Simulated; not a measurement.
**YRh2: enthalpy under pressure, worked through**

Method: DFT r2SCAN, scalar-relativistic, plane waves, PAW. Run with 500 eV cutoff, 8×8×8 k-mesh, Gaussian smearing of 0.10 eV, no spin polarisation.

The relaxed crystal:

```
CELL_PARAMETERS angstrom
0.00000 3.74913 3.74913
3.74913 0.00000 3.74913
3.74913 3.74913 0.00000
ATOMIC_POSITIONS crystal
Y 0.50000 0.50000 0.50000
Y 0.75000 0.75000 0.75000
Rh 0.12500 0.12500 0.12500
Rh 0.62500 0.12500 0.12500
Rh 0.12500 0.12500 0.62500
Rh 0.12500 0.62500 0.12500
```

Cell and atoms were relaxed at each target pressure within the start's symmetry (Fd-3m), at zero temperature; other phases can be more stable under pressure. H = E + PV with P the target; E is the free energy at the smearing used, whose derivative the pressure is, per atom and counted from zero pressure. The mesh named is that at zero pressure; some other pressures ran on another.

```
P (GPa) V (Å³/atom) E − E0 (meV) H − H0 (meV)
      0       17.566           0.0           0.0
      1       17.462           0.3         109.3
      4       17.164           5.0         433.5
     12       16.501          37.6        1273.5
     25       15.650         134.3        2576.3
     50       14.470         404.9        4920.5
     90       13.207         945.6        8364.3
```

Task: Thermodynamics gives dH/dP = V along a relaxed path. Integrate V over P by the trapezoid rule and compare with the computed enthalpies.

Result: With 1 eV/Å³ = 160.22 GPa, each step adds the mean volume times ΔP / 160.22:
```tsv
P (GPa)	∫V dP (meV)	H − H0 (meV)	difference (meV)
1	109.3	109.3	0.0
4	433.5	433.5	0.0
12	1274.0	1273.5	0.5
25	2578.4	2576.3	2.1
50	4928.3	4920.5	7.8
90	8383.1	8364.3	18.9
```

V(P) curves upward, so the trapezoid rule runs high; integrating a smooth curve through the same points (P as a polynomial of degree 4 in ln V) puts that excess at about 19.2 meV at 90 GPa, against the 18.9 meV found.

Task: At 90 GPa, how much of the enthalpy change is stored energy and how much is the PV term?

Result: E rises by 946 meV/atom and PV is 90 × 13.207 / 160.22 = 7419 meV/atom, so PV makes 89 % of ΔH. So between rival structures at high pressure a small difference in volume can outweigh the difference in energy: 1 % of this volume is worth 74.2 meV/atom at this pressure.

Task: What bulk modulus do the lowest pressures give?

Result: From the pressures that the runs reached, -1.00 GPa (17.673 Å³) and 0.99 GPa (17.462 Å³), B = −ΔP/Δln V = 1.99 / 0.0120 = 166 GPa, a mean over that range.

Timing: 8 of the runs behind this (inputs of 6 atoms) took 45 s to 2.3 min of wall time each (median 90 s), on one thread of Arm Neoverse V1. Of these: r2SCAN cell relaxation, 93 s. Launch command: `dft run input.yaml --threads 1 --pin off --max-ram 2560MiB --backend cpu --events-out ev --progress --plain --runs-dir out`. The hosts were shared, so the times are rough. The program was a development build.
